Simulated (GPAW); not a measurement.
# AlP (F-43m) in GPAW: a series of runs

Aim: see how the results for AlP move with the level of theory and the settings. Levels: OLYP+D3, PBE. Tasks: equation of state, band structure.

Everything below comes from runs of GPAW 26.7.0. Logs are shortened: lines on timing, memory, paths and dates and some standing lists are left out, and cuts for length are marked. The log counts tension as positive stress, the text compression.

**Measured values to compare with.**

From a printed reference work, data compilation, for a bulk crystal of AlP at 4.2 K: band gap 2.505 eV (indirect).

How close the calculation comes is told below.

## Step 1: The structure

It takes space group F-43m (No. 216, cubic). The conventional cell has a = 5.451 Å, b = 5.451 Å, c = 5.451 Å, α = 90.00°, β = 90.00°, γ = 90.00°. P (site symmetry -43m) is surrounded by 4 Al at 2.36 Å. Al (site symmetry -43m) has 4 P at 2.36 Å as nearest neighbours.

## Step 2: Equation of state, OLYP+D3

File run.py:

```python
import spglib
from ase import Atoms
from ase.calculators.mixing import SumCalculator
from ase.eos import EquationOfState
from ase.io import Trajectory, read
from ase.units import GPa
from dftd3.ase import DFTD3
from gpaw import GPAW, PW, setup_paths

setup_paths.insert(0, '.')

atoms = read('AlP.cif')
cell, positions, numbers = spglib.find_primitive(
    (atoms.cell[:], atoms.get_scaled_positions(), atoms.numbers), symprec=1e-4)
atoms = Atoms(numbers, cell=cell, scaled_positions=positions, pbc=True)

traj = Trajectory('eos.traj', 'w')
volumes, energies = [], []
for x in [0.94, 0.96, 0.98, 1.0, 1.02, 1.04, 1.06]:
    a = atoms.copy()
    a.set_cell(atoms.cell * x**(1 / 3), scale_atoms=True)
    calc = GPAW(mode=PW(600),
                xc='GGA_X_OPTX+GGA_C_LYP',
                kpts={'size': (8, 8, 8), 'gamma': True},
                occupations={'name': 'fermi-dirac', 'width': 0.05},
                nbands=11,
                convergence={'density': 1e-05, 'energy': 1e-05},
                eigensolver='davidson',
                maxiter=150,
                txt=f'eos-{x:.2f}.txt')
    a.calc = SumCalculator([calc, DFTD3(method='olyp', damping='d3zero')])
    energies.append(a.get_potential_energy())
    volumes.append(a.get_volume())
    p = -a.get_stress()[:3].mean() / GPa
    calc.write(f'eos-{x:.2f}.gpw')
    traj.write(a)
    print(f'{x:.2f} {volumes[-1]:10.4f} A^3 {energies[-1]:14.6f} eV {p:9.3f} GPa', flush=True)

v0, e0, B = EquationOfState(volumes, energies, eos='birchmurnaghan').fit()
print(f'V0 = {v0:.4f} A^3, E0 = {e0:.6f} eV, B0 = {B / GPa:.2f} GPa')
```

File AlP.cif:

```cif
data_AlP
_cell_length_a 5.45100000
_cell_length_b 5.45100000
_cell_length_c 5.45100000
_cell_angle_alpha 90.00000000
_cell_angle_beta 90.00000000
_cell_angle_gamma 90.00000000
_space_group_name_H-M_alt 'F-43m'
_space_group_name_Hall 'F -4 2 3'
_space_group_IT_number 216
loop_
_space_group_symop_operation_xyz
'x,y,z'
'y,-x,-z'
'-x,-y,z'
'-y,x,-z'
'x,-y,-z'
'y,x,z'
'-x,y,-z'
'-y,-x,z'
'z,x,y'
'-z,y,-x'
'z,-x,-y'
'-z,-y,x'
'-z,x,-y'
'z,y,x'
'-z,-x,y'
'z,-y,-x'
'y,z,x'
'-x,-z,y'
'-y,z,-x'
'x,-z,-y'
'-y,-z,x'
'x,z,y'
'y,-z,-x'
'-x,z,-y'
'x,y+1/2,z+1/2'
'y,-x+1/2,-z+1/2'
'-x,-y+1/2,z+1/2'
'-y,x+1/2,-z+1/2'
'x,-y+1/2,-z+1/2'
'y,x+1/2,z+1/2'
'-x,y+1/2,-z+1/2'
'-y,-x+1/2,z+1/2'
'z,x+1/2,y+1/2'
'-z,y+1/2,-x+1/2'
'z,-x+1/2,-y+1/2'
'-z,-y+1/2,x+1/2'
'-z,x+1/2,-y+1/2'
'z,y+1/2,x+1/2'
'-z,-x+1/2,y+1/2'
'z,-y+1/2,-x+1/2'
'y,z+1/2,x+1/2'
'-x,-z+1/2,y+1/2'
'-y,z+1/2,-x+1/2'
'x,-z+1/2,-y+1/2'
'-y,-z+1/2,x+1/2'
'x,z+1/2,y+1/2'
'y,-z+1/2,-x+1/2'
'-x,z+1/2,-y+1/2'
'x+1/2,y,z+1/2'
'y+1/2,-x,-z+1/2'
'-x+1/2,-y,z+1/2'
'-y+1/2,x,-z+1/2'
'x+1/2,-y,-z+1/2'
'y+1/2,x,z+1/2'
'-x+1/2,y,-z+1/2'
'-y+1/2,-x,z+1/2'
'z+1/2,x,y+1/2'
'-z+1/2,y,-x+1/2'
'z+1/2,-x,-y+1/2'
'-z+1/2,-y,x+1/2'
'-z+1/2,x,-y+1/2'
'z+1/2,y,x+1/2'
'-z+1/2,-x,y+1/2'
'z+1/2,-y,-x+1/2'
'y+1/2,z,x+1/2'
'-x+1/2,-z,y+1/2'
'-y+1/2,z,-x+1/2'
'x+1/2,-z,-y+1/2'
'-y+1/2,-z,x+1/2'
'x+1/2,z,y+1/2'
'y+1/2,-z,-x+1/2'
'-x+1/2,z,-y+1/2'
'x+1/2,y+1/2,z'
'y+1/2,-x+1/2,-z'
'-x+1/2,-y+1/2,z'
'-y+1/2,x+1/2,-z'
'x+1/2,-y+1/2,-z'
'y+1/2,x+1/2,z'
'-x+1/2,y+1/2,-z'
'-y+1/2,-x+1/2,z'
'z+1/2,x+1/2,y'
'-z+1/2,y+1/2,-x'
'z+1/2,-x+1/2,-y'
'-z+1/2,-y+1/2,x'
'-z+1/2,x+1/2,-y'
'z+1/2,y+1/2,x'
'-z+1/2,-x+1/2,y'
'z+1/2,-y+1/2,-x'
'y+1/2,z+1/2,x'
'-x+1/2,-z+1/2,y'
'-y+1/2,z+1/2,-x'
'x+1/2,-z+1/2,-y'
'-y+1/2,-z+1/2,x'
'x+1/2,z+1/2,y'
'y+1/2,-z+1/2,-x'
'-x+1/2,z+1/2,-y'
loop_
_atom_site_label
_atom_site_type_symbol
_atom_site_symmetry_multiplicity
_atom_site_Wyckoff_symbol
_atom_site_fract_x
_atom_site_fract_y
_atom_site_fract_z
_atom_site_occupancy
P1 P 4 c 0.2500000000 0.2500000000 0.2500000000 1
Al1 Al 4 a 0.0000000000 0.0000000000 0.0000000000 1
```

Potentials or basis: PAW data sets generated in the run's folder for this functional, pw.

Launch:

```sh
$ gpaw-setup -f GGA_X_OPTX+GGA_C_LYP Al P
$ OMP_NUM_THREADS=1 python run.py
```

Standard output:

```text
__  _  _
 | _ |_)|_||  |
 |__||  | ||/\| - 26.7.0

Input parameters:
  mode=PW(ecut=600.0),
  convergence={'density': 1e-05, 'energy': 1e-05},
  eigensolver=Davidson(niter=2),
  kpts=MonkhorstPack(size=(8, 8, 8), gamma=True),
  maxiter=150,
  nbands=11,
  occupations=Occupations(name='fermi-dirac', width=0.05),
  xc=XC(name='GGA_X_OPTX+GGA_C_LYP')

Diagonalizing LCAO Hamiltonian
Converting LCAO to pw mode

           P

       Al

Atoms  # Å, Bohr magnetons
|   | symbol |        x |        y |        z |    initial magnetic moments |
|---|--------|----------|----------|----------|-----------------------------|
| 0 |      P | 1.334931 | 1.334931 | 1.334931 | ( 0.0000,  0.0000,  0.0000) |
| 1 |     Al | 0.000000 | 0.000000 | 0.000000 | ( 0.0000,  0.0000,  0.0000) |

Unit cell  # Å
| periodic |        x |        y |        z |  lengths |    angles |
|----------|----------|----------|----------|----------|-----------|
|      yes | 0.000000 | 2.669862 | 2.669862 | 3.775755 | 60.000000 |
|      yes | 2.669862 | 0.000000 | 2.669862 | 3.775755 | 60.000000 |
|      yes | 2.669862 | 2.669862 | 0.000000 | 3.775755 | 60.000000 |

Number of symmetries: 24
Symmetry operations  # r_c * U_cc + t_c -> r_c
|    | kind |            matrix            |
|----|------|------------------------------|
|  0 |  E   |  1, 0, 0,  0, 1, 0,  0, 0, 1 |
|  1 |  σ   |  1, 0, 0,  0, 0, 1,  0, 1, 0 |
|  2 |  σ   |  1, 0,-1,  0, 1,-1,  0, 0,-1 |
|  3 |  C3  |  1, 0,-1,  0, 0,-1,  0, 1,-1 |
|  4 |  C3  |  1,-1, 0,  0,-1, 1,  0,-1, 0 |
|  5 |  σ   |  1,-1, 0,  0,-1, 0,  0,-1, 1 |
|  6 |  σ   |  0, 1, 0,  1, 0, 0,  0, 0, 1 |
|  7 |  C3  |  0, 1, 0,  0, 0, 1,  1, 0, 0 |
|  8 |  C2  |  0, 1,-1,  1, 0,-1,  0, 0,-1 |
|  9 |  S4  |  0, 1,-1,  0, 0,-1,  1, 0,-1 |
| 10 |  C3  |  0, 0, 1,  1, 0, 0,  0, 1, 0 |
| 11 |  σ   |  0, 0, 1,  0, 1, 0,  1, 0, 0 |
| 12 |  S4  |  0, 0,-1,  1, 0,-1,  0, 1,-1 |
| 13 |  C3  |  0, 0,-1,  0, 1,-1,  1, 0,-1 |
| 14 |  S4  |  0,-1, 1,  1,-1, 0,  0,-1, 0 |
| 15 |  C2  |  0,-1, 1,  0,-1, 0,  1,-1, 0 |
| 16 |  C3  |  0,-1, 0,  1,-1, 0,  0,-1, 1 |
| 17 |  S4  |  0,-1, 0,  0,-1, 1,  1,-1, 0 |
| 18 |  S4  | -1, 1, 0, -1, 0, 1, -1, 0, 0 |
| 19 |  C3  | -1, 1, 0, -1, 0, 0, -1, 0, 1 |
| 20 |  C3  | -1, 0, 1, -1, 1, 0, -1, 0, 0 |
| 21 |  S4  | -1, 0, 1, -1, 0, 0, -1, 1, 0 |
| 22 |  σ   | -1, 0, 0, -1, 1, 0, -1, 0, 1 |
| 23 |  C2  | -1, 0, 0, -1, 0, 1, -1, 1, 0 |

BZ-sampling:
  Number of BZ points: 512
  Number of IBZ points: 29

  Monkhorst-Pack size: [8, 8, 8]
  Monkhorst-Pack shift: [0.0625, 0.0625, 0.0625]

K-points  # in reciprocal-cell coordinates
|     |                                coordinates |     weight |
|-----|--------------------------------------------|------------|
|   0 | (  0.00000000,   0.00000000,   0.00000000) | 0.00195312 |
|   1 | (  0.12500000,   0.12500000,   0.00000000) | 0.01171875 |
|   2 | (  0.12500000,   0.12500000,   0.12500000) | 0.01562500 |
|   3 | (  0.25000000,   0.12500000,   0.12500000) | 0.02343750 |
|   4 | (  0.25000000,   0.25000000,   0.00000000) | 0.01171875 |
|   5 | (  0.25000000,   0.25000000,   0.12500000) | 0.04687500 |
|   6 | (  0.25000000,   0.25000000,   0.25000000) | 0.01562500 |
|   7 | (  0.37500000,   0.25000000,  -0.37500000) | 0.04687500 |
|   8 | (  0.37500000,   0.25000000,   0.12500000) | 0.04687500 |
|   9 | (  0.37500000,   0.25000000,   0.25000000) | 0.04687500 |
| ... |                                            |            |
|  28 | (  0.50000000,   0.50000000,   0.50000000) | 0.00781250 |

Plane wave coefficients: 1287
Cutoff: 600.0 eV

Spin-components: 1 (collinear spins)
Bands:           11
Projectors:      10
Spin-degeneracy: 2
Datatype:        complex128

Parallelization:
  kpt:    1
  domain: 1
  band:   1

Density:
  Valence electrons: 8.0
  Components: 1
  Grid points: [24 24 24]
  Charge: 0.0  # |e|

Potential:
  Grid points: [24 24 24]

species:
  P:
    name:    Phosphorus
    Z:       15.0
    valence: 5
    core:    10
    charge:  0.0  # [|e|]
    compensation charges:
      type: gauss
      rc: 0.30  # [Å]
      lmax: 2
    cutoffs:
      filter: 1.69  # [Å]
      core: 1.81  # [Å]
    projectors
    | kind |    occ | energy [eV] | rcut [Å] |
    |------|--------|-------------|----------|
    |   3s |  2.000 |     -13.857 |    0.953 |
    |   3p |  3.000 |      -5.382 |    0.953 |
    |    s |        |      13.354 |    0.953 |
    |    p |        |      21.830 |    0.953 |
    |    d |        |       0.000 |    0.953 |

    Using partial waves for P as LCAO basis

  Al:
    name:    Aluminium
    Z:       13.0
    valence: 3
    core:    10
    charge:  0.0  # [|e|]
    compensation charges:
      type: gauss
      rc: 0.34  # [Å]
      lmax: 2
    cutoffs:
      filter: 1.91  # [Å]
      core: 2.36  # [Å]
    projectors
    | kind |    occ | energy [eV] | rcut [Å] |
    |------|--------|-------------|----------|
    |   3s |  2.000 |      -7.575 |    1.085 |
    |   3p |  1.000 |      -2.568 |    1.085 |
    |    s |        |      19.636 |    1.085 |
    |    p |        |      24.644 |    1.085 |
    |    d |        |       0.000 |    1.085 |

    Using partial waves for Al as LCAO basis

Reference energy: -15914.658889  # eV

eigensolver:
  Davidson
  Converge bands: occupied
  niter=2

density mixing:
  MSR1-Mixer
  Pratt-step length: 0.05
  Maximum mixing coefficient: 0.75
  Old densities: 10
  SVD Regularization: 0.005
  Good broyden scale: 1.0
  Trust region scale: 1.0
  Backstep threshold: 4.0
  History deletion threshold: 6.0
  Fourier metric: weight=20.0, sigma=0.015

occupation numbers:
  Fermi-Dirac:
    width: 0.0500  # eV

poisson solver:
  ecut: 4800.0  # eV

xc functional:
  name: GGA_X_OPTX+GGA_C_LYP with 2 nearest neighbor stencil

convergence criteria:
[... 6 lines left out ...]
|iter     | |      energy | eigst |  dens |
|---------|-|-------------|-------|-------|
|iter:   1| |   -9.386615 | -0.22 |       |
|iter:   2| |   -9.350559 | -2.10 | -0.78 |
|iter:   3| |   -9.208793 | -1.66 | -0.81 |
|iter:   4| |   -9.215618 | -3.01 | -1.61 |
|iter:   5| |   -9.217547 | -3.77 | -1.98 |
|iter:   6| |   -9.217633 | -4.89 | -2.86 |
|iter:   7| |   -9.217647 | -5.94 | -3.28 |
|iter:   8| |   -9.217650c| -6.72 | -3.89 |
|iter:   9| |   -9.217650c| -7.93c| -4.53 |
|iter:  10| |   -9.217650c| -8.62c| -4.97 |
|iter:  11| |   -9.217650c|-10.33c| -5.87c|

Converged in 11 steps
Energy contributions relative to reference atoms: (reference = -15914.658889)

Energy contributions:
  Kinetic:          21.996782
  Coulomb:         -18.603025
  Zero:             -0.028172
  External:          0.000000
  Xc:              -12.583235
  Entropy:          -0.000000
  Spinorbit:         0.000000
  ----------------------------
  Free energy:      -9.217650
  Extrapolated:     -9.217650

dipole moment: (-12.002104, -12.002104, -12.002104)  # |e|*Ang

Fermi level: 5.878
Eigenvalues  # (at kpt = [0.000, 0.000, 0.000])
| band index |      eig [eV] | occ [0-2] |
|------------|---------------|-----------|
|          0 |        -6.819 |     2.000 |
|          1 |         5.027 |     2.000 |
|          2 |         5.027 |     2.000 |
|          3 |         5.027 |     2.000 |
|          4 |         9.203 |     0.000 |
|          5 |         9.754 |     0.000 |
|          6 |         9.754 |     0.000 |
|          7 |         9.754 |     0.000 |
|          8 |        13.929 |     0.000 |
|          9 |        13.929 |     0.000 |
|         10 |        16.414 |     0.000 |

Gap: 1.688 eV
Transition (v -> c):
  (s=0, k=0, n=3, [0.00, 0.00, 0.00]) -> (s=0, k=24, n=4, [0.50, 0.50, 0.00])
Direct/indirect transitions are different
Direct gap: 3.915 eV
Transition at: (s=0, k=24, n=3, [0.50, 0.50, 0.00])

Stress tensor  # eV/Ang^3
|         x |         y |         z |
|-----------|-----------|-----------|
| -0.063743 |  0.000000 |  0.000000 |
|  0.000000 | -0.063743 | -0.000000 |
|  0.000000 | -0.000000 | -0.063743 |

# Writing to eos-0.94.gpw (mode='')
```

It took 50 s on 1 thread of Intel Xeon Platinum 8488C (Sapphire Rapids), shared host; peak memory 0.23 GiB.

Results:

```
Equilibrium volume                      : 19.92 Å³/atom
Bulk modulus                            : 91 GPa
Pressure derivative of the bulk modulus : 4.3
```

Energy against volume, from the lowest point:
```tsv
volume (Å³/atom)	energy (meV/atom)
19.031	12.14
19.436	3.42
19.841	0.00
20.246	1.34
20.651	6.97
21.056	16.43
21.461	29.36
```

## Step 3: Band structure, PBE

File run.py:

```python
from ase import Atoms
from ase.dft.bandgap import bandgap
from ase.io import write
from ase.units import GPa
from gpaw import GPAW, PW

atoms = Atoms(['P', 'Al'],
              cell=[[0.0, 2.7255, 2.7255],
                    [2.7255, 0.0, 2.7255],
                    [2.7255, 2.7255, 0.0]],
              scaled_positions=[[0.75, 0.75, 0.75],
                                [0.0, 0.0, 0.0]],
              pbc=True)

calc = GPAW(mode=PW(600),
            xc='PBE',
            kpts={'size': (8, 8, 8), 'gamma': True},
            occupations={'name': 'fermi-dirac', 'width': 0.05},
            nbands=11,
            convergence={'density': 1e-05, 'energy': 1e-05},
            maxiter=150,
            txt='gpaw.txt')
atoms.calc = calc
energy = atoms.get_potential_energy()
forces = atoms.get_forces()
stress = atoms.get_stress()
calc.write('gs.gpw')
write('result.traj', atoms)
print(f'Energy: {energy:.6f} eV')
print('Forces (eV/A):')
print(forces.round(4))
print('Stress (GPa):', (stress / GPa).round(3))
print('Fermi level:', round(calc.get_fermi_level(), 4), 'eV')
print(f'Gap: {bandgap(calc)[0]:.4f} eV, direct: {bandgap(calc, direct=True)[0]:.4f} eV')

path = atoms.cell.bandpath('GXWKGLUWLK,UX', npoints=80, eps=1e-4)
bs_calc = calc.fixed_density(kpts=path, symmetry='off', nbands=21,
                             convergence={'bands': 'CBM+6.0', 'eigenstates': 1e-6}, txt='bands.txt')
bs = bs_calc.band_structure()
bs.write('bs.json')
print(f'Gap on the path: {bandgap(bs_calc)[0]:.4f} eV')
```

Potentials or basis: GPAW PAW data sets (gpaw-data 1.2.1), pw.

Launch:

```sh
$ OMP_NUM_THREADS=1 python run.py
```

Wall time 21 s (1 thread of Intel Xeon Platinum 8488C (Sapphire Rapids), shared host); peak memory 0.23 GiB.

It converged, with:

```yaml
Free_energy: -10.3258 eV
Pressure: 3.0 GPa
Band_gap_on_the_k_mesh: 1.57 eV, indirect (least direct gap 3.34 eV)
Band_gap_along_the_path: 1.57 eV, indirect (least direct gap 3.34 eV)
```

Levels at the corners of the path, in eV from the valence-band top:
```tsv
point	band 1	band 2	band 3	band 4	band 5	band 6	band 7	band 8	band 9
Γ	-11.54	0.00	0.00	0.00	3.34	4.56	4.56	4.56	8.81
X	-9.18	-5.33	-2.11	-2.11	1.57	2.47	11.11	11.11	12.06
W	-9.13	-4.93	-3.19	-2.83	4.32	5.96	6.14	6.40	11.33
K	-9.21	-5.04	-3.44	-1.74	2.43	5.12	8.48	8.76	9.41
Γ	-11.54	0.00	0.00	0.00	3.34	4.56	4.56	4.56	8.81
L	-9.84	-5.55	-0.77	-0.77	2.83	4.81	4.81	8.30	11.50
U	-9.21	-5.04	-3.44	-1.74	2.43	5.12	8.48	8.76	9.41
W	-9.13	-4.93	-3.19	-2.83	4.32	5.96	6.14	6.40	11.33
L	-9.84	-5.55	-0.77	-0.77	2.83	4.81	4.81	8.30	11.50
K	-9.21	-5.04	-3.44	-1.74	2.43	5.12	8.48	8.76	9.41
U	-9.21	-5.04	-3.44	-1.74	2.43	5.12	8.48	8.76	9.41
X	-9.18	-5.33	-2.11	-2.11	1.57	2.47	11.11	11.11	12.06
```

## Step 4: Against experiment

Step 3. Against the measured gap of AlP, 2.505 eV (indirect; 4.2 K; a printed reference work, data compilation), the calculated 1.57 eV is off by -0.94 eV. The value is that of PBE, without temperature or zero-point motion. Semilocal functionals fall short of measured gaps as a rule.
